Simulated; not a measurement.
The elements of this relaxed crystal are hidden behind letters.

```
lattice vectors (Å)
  -1.9399    1.9399    6.4406
   1.9399   -1.9399    6.4406
   1.9399    1.9399   -6.4406
fractional positions
X 0.3523 0.3523 0.0000
X 0.6477 0.6477 0.0000
Z 0.0000 0.0000 0.0000
Q 0.5000 0.0000 0.5000
Q 0.0000 0.5000 0.5000
Q 0.1625 0.1625 0.0000
Q 0.8375 0.8375 0.0000
```

These are results of DFT PBE, scalar-relativistic, plane waves, PAW, not measurements. Cutoff 420 eV, Γ-centred 14×14×14 mesh (7-atom cell), Gaussian smearing of 0.10 eV, collinear spin.

* Space group: I4/mmm (No. 139)
* Conventional cell: a = 3.880 Å, c = 12.881 Å
* Volume per atom: 13.85 Å³
* Density: 5.83 g/cm³
* Formation energy: −2.09 eV/atom
* Gap on the 14×14×14 mesh of the 7-atom cell: 0 eV (a metal)
* Net moment per atom: 0.05 μB

Energies are uncorrected and count from the elements' standard states at the same level.

**Question.** X is an s-block element of period 5, Z is a d-block element of period 5 and Q is a p-block element of period 2. Which elements are they?

**Answer.** X = Sr, Z = Ru, Q = O, so the formula is Sr2RuO4. Density times volume gives a mean mass of 5.83 × 13.85/1.6605 = 48.6 u per atom, and this set has 48.6 u. Around Sr lie 1 O at 2.44 Å, 8 O at 2.72–2.75 Å and 4 Ru at 3.34 Å; Ru has 4 O at 1.94 Å, 2 O at 2.09 Å and 8 Sr at 3.34 Å; O on a site of symmetry mmm has 2 Ru at 1.94 Å and 4 Sr at 2.72 Å; 1 more site not described. Other sets within the hints have nearly the same mass, so mass alone doesn't settle it; this one was computed.

The magnetic state reached may not be the lowest. A structure relaxed within its symmetry needn't be a true minimum.

Wall time of the runs with 7 atoms in the input, where recorded: PBE single point, 11 s; PBE cell relaxation, 14 min. They ran on one thread of Intel Xeon 6975P-C (Granite Rapids). Launch command: `dft run input.yaml --threads 1 --pin off --max-ram 2560MiB --backend cpu --events-out ev --progress --plain --runs-dir out`. The times give a sense of scale, and aren't a controlled comparison. The hosts were shared, and the program was a development build.
